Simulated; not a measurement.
**HBr: computed properties**

All numbers below come from an electronic-structure code, DFT PBE+D3(BJ), scalar-relativistic, plane waves, PAW.

Plane waves to 420 eV, a k mesh through Γ of 6×6×4 on the computed 4-atom cell and Gaussian smearing (0.02 eV); no spin polarisation.

The structure is relaxed at this level of theory with its symmetry kept. Whether it is the stable form of this composition wasn't checked.

```yaml
crystal:
  lattice:
    - [3.19576, -2.63566, 0.00000]
    - [3.19576, 2.63566, 0.00000]
    - [0.00000, 0.00000, 5.34120]
  atoms:
    - { symbol: H, position: [0.94899, 0.05101, 0.81254] }
    - { symbol: H, position: [0.05101, 0.94899, 0.31254] }
    - { symbol: Br, position: [0.75234, 0.24766, 0.00846] }
    - { symbol: Br, position: [0.24766, 0.75234, 0.50846] }
```

```
Space group                                                : Cmc2_1 (No. 36)
Volume per atom                                            : 151.8 bohr³
Kohn–Sham band gap                                         : 4.72 eV
Löwdin character of the top 1 eV of the valence band       : Br 4p 99 %
Löwdin character of the lowest 1 eV of the conduction band : H 1s 46 %, Br 4p 31 %, unprojected 17 %
Bader charges (e)                                          : H (2 in the cell) 0.19, Br (2 in the cell) -0.19
```

Run time: a run of the PBE+D3(BJ) single point behind this (4 atoms in its input) needed 68 s of wall time on one thread of Arm Neoverse V1. The command was `dft run input.yaml --threads 1 --pin off --max-ram 2560MiB --backend cpu --events-out ev --progress --plain --runs-dir out`. The host was shared, so the time is rough. The program was a development build.
